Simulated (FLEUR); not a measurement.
# HgSe (F-43m) in FLEUR: a series of runs

Runs on HgSe. Level: PBEsol. Tasks: equation of state.

Everything below comes from runs of FLEUR MaX-R8.1 (later development tree). Logs are shortened: lines on timing, memory, paths and dates and some standing lists are left out, and cuts for length are marked.

**Experimental background.**

From “The pseudo-binary mercury chalcogenide alloy HgSe0.7S0.3 at high pressure: a mechanism of the zinc blende/cinnabar reconstructive phase transition”, 2002, arxiv:cond-mat/0209548, for a bulk crystal of HgSe: bulk modulus 51.6 ± 0.2 GPa.

The results are compared with them further down.

### Step 1. Starting point

It takes space group F-43m (No. 216, cubic). Conventional cell: a = 6.078 Å, b = 6.078 Å, c = 6.078 Å, α = 90.00°, β = 90.00°, γ = 90.00°. Hg (site symmetry -43m) has 4 Se at 2.63 Å as nearest neighbours. Se (site symmetry -43m) is surrounded by 4 Hg at 2.63 Å.

### Step 2. Equation of state, PBEsol, 26.38 Å³/atom (volume scaled by 0.94)

inp.xml

```xml
<?xml version="1.0" encoding="UTF-8" standalone="no"?>
<fleurInput fleurInputVersion="0.39">
   <comment>
      HgSe                                                                                                
   </comment>
   <calculationSetup>
      <cutoffs Kmax="4.39" Gmax="13.6" GmaxXC="13.6" numbands="0"/>
      <scfLoop itmax="60" minDistance="0.00001" maxIterBroyd="15" imix="Anderson" alpha="0.05" precondParam="0.0" spinf="2.0" sdNocoIR="T"/>
      <coreElectrons ctail="T" frcor="F" kcrel="0" coretail_lmax="0"/>
      <xcFunctional name="PBEs" relativisticCorrections="F"/>
      <magnetism jspins="1"/>
      <soc l_soc="F" theta="0.0" phi="0.0" spav="F"/>
      <expertModes spex="0" secvar="F"/>
      <geometryOptimization l_f="F" forcealpha="1.0" forcemix="BFGS" epsdisp="0.00001" epsforce="0.00001"/>
      <ldaU l_linMix="F" mixParam="0.05" spinf="1.0"/>
   </calculationSetup>
   <cell>
      <bzIntegration valenceElectrons="36.0" mode="hist" fermiSmearingEnergy="0.00183747">
         <kPointListSelection listName="default-1"/>
         <!-- k-points included here -->
         <xi:include xmlns:xi="http://www.w3.org/2001/XInclude" href="kpts.xml"> </xi:include>
      </bzIntegration>
      <!-- symmetry operations included here -->
      <xi:include xmlns:xi="http://www.w3.org/2001/XInclude" href="sym.xml"> </xi:include>
      <bulkLattice scale="0.9795861087">
         <bravaisMatrix>
            <row-1>    0.0000000000000000     5.7428776926594001     5.7428776926594001</row-1>
            <row-2>    5.7428776926594001     0.0000000000000000     5.7428776926594001</row-2>
            <row-3>    5.7428776926594001     5.7428776926594001     0.0000000000000000</row-3>
         </bravaisMatrix>
      </bulkLattice>
   </cell>
   <atomSpecies>
      <species name="Mercury (Hg)" element="Hg" atomicNumber="80">
         <mtSphere radius="2.23" gridPoints="761" logIncrement="0.017"/>
         <atomicCutoffs lmax="9" lnonsphr="9"/>
         <electronConfig flipSpins="F">
            <coreConfig>(1s1/2) (2s1/2) (2p1/2) (2p3/2) (3s1/2) (3p1/2) (3p3/2) (4s1/2) (3d3/2) (3d5/2) (4p1/2) (4p3/2) (4d3/2) (4d5/2) (4f5/2) (4f7/2)</coreConfig>
            <valenceConfig>(5s1/2) (5p1/2) (5p3/2) (6s1/2) (5d3/2) (5d5/2)</valenceConfig>
         </electronConfig>
         <energyParameters s="6" p="6" d="5" f="5"/>
         <lo type="SCLO" l="0" n="5" eDeriv="0"/>
         <lo type="SCLO" l="1" n="5" eDeriv="0"/>
         <lo type="SCLO" l="1" n="5" eDeriv="1"/>
         <lo type="SCLO" l="2" n="5" eDeriv="2"/>
         <lo type="SCLO" l="3" n="5" eDeriv="2"/>
      </species>
      <species name="Selenium (Se)" element="Se" atomicNumber="34">
         <mtSphere radius="2.23" gridPoints="761" logIncrement="0.016"/>
         <atomicCutoffs lmax="9" lnonsphr="9"/>
         <electronConfig flipSpins="F">
            <coreConfig>(1s1/2) (2s1/2) (2p1/2) (2p3/2) (3s1/2) (3p1/2) (3p3/2)</coreConfig>
            <valenceConfig>(3d3/2) (3d5/2) (4s1/2) (4p1/2) (4p3/2)</valenceConfig>
            <stateOccupation state="(4p1/2)" spinUp="0.666667" spinDown="0.666667"/>
            <stateOccupation state="(4p3/2)" spinUp="1.333333" spinDown="1.333333"/>
         </electronConfig>
         <energyParameters s="4" p="4" d="4" f="4"/>
         <lo type="SCLO" l="2" n="3" eDeriv="0"/>
         <lo type="SCLO" l="0" n="4" eDeriv="2"/>
         <lo type="SCLO" l="1" n="4" eDeriv="2"/>
         <lo type="SCLO" l="3" n="4" eDeriv="2"/>
      </species>
   </atomSpecies>
   <atomGroups>
      <atomGroup species="Mercury (Hg)">
         <relPos label="                   1">.0000000000 .0000000000 .0000000000</relPos>
         <force calculate="T" relaxXYZ="TTT"/>
      </atomGroup>
      <atomGroup species="Selenium (Se)">
         <relPos label="                   2">-1.000/4.000 -1.000/4.000 -1.000/4.000</relPos>
         <force calculate="T" relaxXYZ="TTT"/>
      </atomGroup>
   </atomGroups>
   <output dos="F" band="F" slice="F">
      <checks vchk="F" cdinf="F"/>
      <bandDOS minEnergy="-.5*Htr" maxEnergy="0.5*Htr" sigma="0.015" storeEVData="T"/>
      <vacuumDOS vacdos="F" integ="F" star="F" nstars="0" locx1="0.0" locy1="0.0" locx2="0.0" locy2="0.0" nstm="0" tworkf="0.0"/>
      <unfoldingBand unfoldBand="F" supercellX="1" supercellY="1" supercellZ="1"/>
      <plotting iplot="0" polar="F">
         <plot TwoD="T" vec1="  1.0  0.0  0.0" vec2="  0.0  1.0  0.0" vec3="  0.0  0.0  1.0" zero="  0.0  0.0  0.0" file="plot"/>
      </plotting>
      <chargeDensitySlicing numkpt="0" minEigenval="0.0" maxEigenval="0.0" nnne="0" pallst="F"/>
      <specialOutput eonly="F"/>
      <moessbauerParams electricFieldGradient="T" isomerShift="T" coreHyperfine="T" valenceHyperfine="T"/>
      <magneticCircularDichroism mcd="F" energyLo="-10.0" energyUp="0.0"/>
   </output>
  <!-- We include the file relax.xml here to enable relaxations (see documentation) -->
  <xi:include xmlns:xi="http://www.w3.org/2001/XInclude" href="relax.xml"> <xi:fallback/> </xi:include>
</fleurInput>
```

Potentials or basis: all-electron, FLAPW.

On the command line:

```console
$ inpgen -f crystal.txt -profile fastHighL
$ # inp.xml edited to the form shown
$ fleur_MPI
```

Log:

```text
Welcome to FLEUR        (www.flapw.de)
      MaX-Release 8.1          (www.max-centre.eu)

 ========== k-point set info ==========
 Selected k-point list: default-1
 k-point list type: mesh
 8 x 8 x 8
 Number of k points: 29

 ------------Calculation Setup---------------------------
 Number of MPI-tasks      :            1
 Number of PE/node        :            1
 Number of OMP-threads    :            1
 Most efficient MPI parallelization for:
           1          29
 Additional eigenvalue parallelization possible
 Number of basis functions:          601
 Approximate size of matrices (H+S) per k-point:         0.011 GB
 --------------------------------------------------------
 Iteration:     1   Distance:       9.26847756 me/bohr^3
 Iteration:     2   Distance:       8.50922794 me/bohr^3
 Iteration:     3   Distance:       4.69258736 me/bohr^3
 Iteration:     4   Distance:       1.31963554 me/bohr^3
 Iteration:     5   Distance:       1.02150679 me/bohr^3
 Iteration:     6   Distance:       0.14885744 me/bohr^3
 Iteration:     7   Distance:       0.08249392 me/bohr^3
 Iteration:     8   Distance:       0.04744017 me/bohr^3
 Iteration:     9   Distance:       0.00657852 me/bohr^3
 Iteration:    10   Distance:       0.00556803 me/bohr^3
 Iteration:    11   Distance:       0.00158152 me/bohr^3
 Iteration:    12   Distance:       0.00015556 me/bohr^3
 Iteration:    13   Distance:       0.00013836 me/bohr^3
 Iteration:    14   Distance:       0.00001201 me/bohr^3
 Iteration:    15   Distance:       0.00000139 me/bohr^3

 ********************************************************************
 Run finished successfully
 Stop message:
   all done
 ********************************************************************
```

out.xml (last iteration):

```text
<iteration numberForCurrentRun="   15" overallNumber="   15">
         <energyParameters units="Htr">
            <atomicEP atomType="1" spin="1" branch="6s" branchLowest="-3.98" branchHighest="1.83" value="-0.0601403509"/>
            <atomicEP atomType="1" spin="1" branch="6p" branchLowest="-2.04" branchHighest="3.00" value="0.1088380781"/>
            <atomicEP atomType="1" spin="1" branch="5d" branchLowest="-12.43" branchHighest="0.29" value="-0.0176018133"/>
            <atomicEP atomType="1" spin="1" branch="5f" branchLowest="-3.17" branchHighest="2.71" value="0.4040777526"/>
            <loAtomicEP atomType="1" spin="1" branch="5s" branchLowest="-27.83" branchHighest="-3.98" value="-3.9879367824"/>
            <loAtomicEP atomType="1" spin="1" branch="5p" branchLowest="-20.77" branchHighest="-2.04" value="-2.1410321476"/>
            <loAtomicEP atomType="1" spin="1" branch="5p" branchLowest="-20.77" branchHighest="-2.04" value="-2.1410321476"/>
            <loAtomicEP atomType="1" spin="1" branch="5d" branchLowest="-12.43" branchHighest="0.29" value="-0.0375938255"/>
            <loAtomicEP atomType="1" spin="1" branch="5f" branchLowest="-3.17" branchHighest="2.71" value="0.4040734224"/>
            <atomicEP atomType="2" spin="1" branch="4s" branchLowest="-7.40" branchHighest="0.41" value="-0.2746921622"/>
            <atomicEP atomType="2" spin="1" branch="4p" branchLowest="-5.18" branchHighest="1.12" value="0.0488568222"/>
            <atomicEP atomType="2" spin="1" branch="4d" branchLowest="-1.51" branchHighest="2.35" value="0.3007197453"/>
            <atomicEP atomType="2" spin="1" branch="4f" branchLowest="-9.99" branchHighest="3.29" value="0.4656272095"/>
            <loAtomicEP atomType="2" spin="1" branch="3d" branchLowest="-9.99" branchHighest="-1.51" value="-1.5194446134"/>
            <loAtomicEP atomType="2" spin="1" branch="4s" branchLowest="-7.40" branchHighest="0.41" value="-0.2746921622"/>
            <loAtomicEP atomType="2" spin="1" branch="4p" branchLowest="-5.18" branchHighest="1.12" value="0.0461930905"/>
            <loAtomicEP atomType="2" spin="1" branch="4f" branchLowest="-9.99" branchHighest="3.29" value="0.4656304447"/>
         </energyParameters>
         <eigenvalues>
            <eigenvaluesAt spin="1" ikpt="1" k_x="0.00000000" k_y="0.00000000" k_z="0.00000000">
                      -3.9878806447       -2.0889004335       -2.0889004335       -2.0889004335       -1.5215140192
                      -1.5215140192       -1.5215140192       -1.5213426996       -1.5213426996       -0.2814163673
                      -0.0464216460       -0.0464216460       -0.0464216460       -0.0145064320       -0.0145064320
                       0.1971719538        0.2325617177        0.2325617177        0.2325617177        0.4286167099
                       0.4286167099        0.4286167099        0.5426324906        0.6531858685        0.6531858685
                       0.6638831770        0.6638831770        0.6638831770
            </eigenvaluesAt>
            <eigenvaluesAt spin="1" ikpt="2" k_x="0.00000000" k_y="0.00000000" k_z="0.12500000">
                      -3.9878804543       -2.0889031143       -2.0889006527       -2.0889006527       -1.5215135139
                      -1.5215135139       -1.5215127186       -1.5213417955       -1.5213417955       -0.2785588164
                      -0.0455774652       -0.0451311505       -0.0451311505       -0.0146228099       -0.0146228099
                       0.1620041014        0.2258243494        0.2258243494        0.2547455182        0.4157491481
                       0.4374180093        0.4374180093        0.5802510170        0.6153637285        0.6153637285
                       0.6435957100        0.7208569478        0.7208569478
            </eigenvaluesAt>
            <eigenvaluesAt spin="1" ikpt="3" k_x="0.00000000" k_y="0.00000000" k_z="0.25000000">
                      -3.9878801246       -2.0889107755       -2.0889012178       -2.0889012178       -1.5215156609
                      -1.5215090241       -1.5215090241       -1.5213394689       -1.5213394689       -0.2714216577
                      -0.0422613459       -0.0422613459       -0.0405337415       -0.0144014443       -0.0144014443
                       0.1062227245        0.2108978571        0.2108978571        0.2700872922        0.4256958691
                       0.4528252933        0.4528252933        0.5769255636        0.6038056835        0.6038056835
                       0.7115491856        0.7924457560        0.7924457560
            </eigenvaluesAt>
            <eigenvaluesAt spin="1" ikpt="4" k_x="0.00000000" k_y="0.00000000" k_z="0.37500000">
                      -3.9878798101       -2.0889200871       -2.0889016706       -2.0889016706       -1.5215188636
[... 40 lines left out ...]
            <state n="2" l="1" j="1.5" energy="-50.9696480908" weight="2.0000000000"/>
            <state n="3" l="0" j="0.5" energy="-7.3975681808" weight="1.0000000000"/>
            <state n="3" l="1" j="0.5" energy="-5.3272224269" weight="1.0000000000"/>
            <state n="3" l="1" j="1.5" energy="-5.1114370383" weight="2.0000000000"/>
         </coreStates>
         <allElectronCharges>
            <spinDependentCharge spin="1" total="114.0000000" interstitial="4.5635596" mtSpheres="109.4364404"/>
            <totalCharge value="113.9999999976"/>
         </allElectronCharges>
         <moessbauerParams unitsHFF="kG" unitsIS="e/bohr^3" unitsEFG="Htr/bohr^2">
            <coreIsomerShift atomType="1" isTotal="2515757.22086">
               <shell n="1" l="0" isomerShift="2079223.83466"/>
               <shell n="2" l="0" isomerShift="314746.78299"/>
               <shell n="2" l="1" isomerShift="23425.32063"/>
               <shell n="3" l="0" isomerShift="72291.91827"/>
               <shell n="3" l="1" isomerShift="6036.00376"/>
               <shell n="4" l="0" isomerShift="18509.97603"/>
               <shell n="3" l="2" isomerShift="0.00250"/>
               <shell n="4" l="1" isomerShift="1523.38134"/>
               <shell n="4" l="2" isomerShift="0.00068"/>
               <shell n="4" l="3" isomerShift="0.00000"/>
            </coreIsomerShift>
            <coreIsomerShift atomType="2" isTotal="39904.57479">
               <shell n="1" l="0" isomerShift="35630.68326"/>
               <shell n="2" l="0" isomerShift="3653.07653"/>
               <shell n="2" l="1" isomerShift="36.79525"/>
               <shell n="3" l="0" isomerShift="578.14100"/>
               <shell n="3" l="1" isomerShift="5.87876"/>
            </coreIsomerShift>
            <isomerShift atomType="1" nucleusRadius="0.0001383" averageDensity="2519755.22688"/>
            <isomerShift atomType="2" nucleusRadius="0.0001013" averageDensity="39960.49567"/>
            <electricFieldGradient atomType="1" VXX="0.00000" VYY="0.00000" VZZ="0.00000" asymParam="0.00000">
            </electricFieldGradient>
            <electricFieldGradient atomType="2" VXX="0.00000" VYY="0.00000" VZZ="0.00000" asymParam="0.00000">
            </electricFieldGradient>
         </moessbauerParams>
         <totalEnergy                                    value="   -22085.0583192084" units="Htr">
            <sumOfEigenvalues                            value="   -13516.3037874102">
               <coreElectrons value="-13480.5799752801"/>
               <valenceElectrons value="-35.7238121301"/>
            </sumOfEigenvalues>
            <densityCoulombPotentialIntegral value="-38086.5145657301"/>
            <densityEffectivePotentialIntegral value="-38685.1151761275"/>
            <chargeDenXCDenIntegral value="-454.7357217305"/>
            <FockExchangeEnergyValence value="0.0000000000"/>
            <FockExchangeEnergyCore value="0.0000000000"/>
            <atomTypeDependentContributions atomType="1">
               <electronNucleiInteractionDifferentMTs value="24765.4968597024"/>
               <MadelungTerm value="-50.3808625594"/>
            </atomTypeDependentContributions>
            <atomTypeDependentContributions atomType="2">
               <electronNucleiInteractionDifferentMTs value="2922.0557595876"/>
               <MadelungTerm value="-17.9432214806"/>
            </atomTypeDependentContributions>
            <tkbTimesEntropy value="0.0000199772"/>
            <freeEnergy value="-22085.0583391855"/>
            <extrapolationTo0K value="-22085.0583291970"/>
         </totalEnergy>
         <densityConvergence units="me/bohr^3">
            <chargeDensity spin="1" distance="0.0000013894"/>
         </densityConvergence>
      </iteration>
```

Run time: 2 min. Hardware: 1 thread of Arm Neoverse V1, shared host; peak memory 0.07 GiB.

What came out:

| Item | Value |
| --- | --- |
| Free energy | -600965.0527 eV |
| Band gap on the k mesh | none (metal or under the smearing width) |
| Valence electrons inside the program's atomic spheres | Hg 17.42; Se 14.01 (radii Hg 2.23, Se 2.23 bohr) |

(Continued in part 2 of 2.)
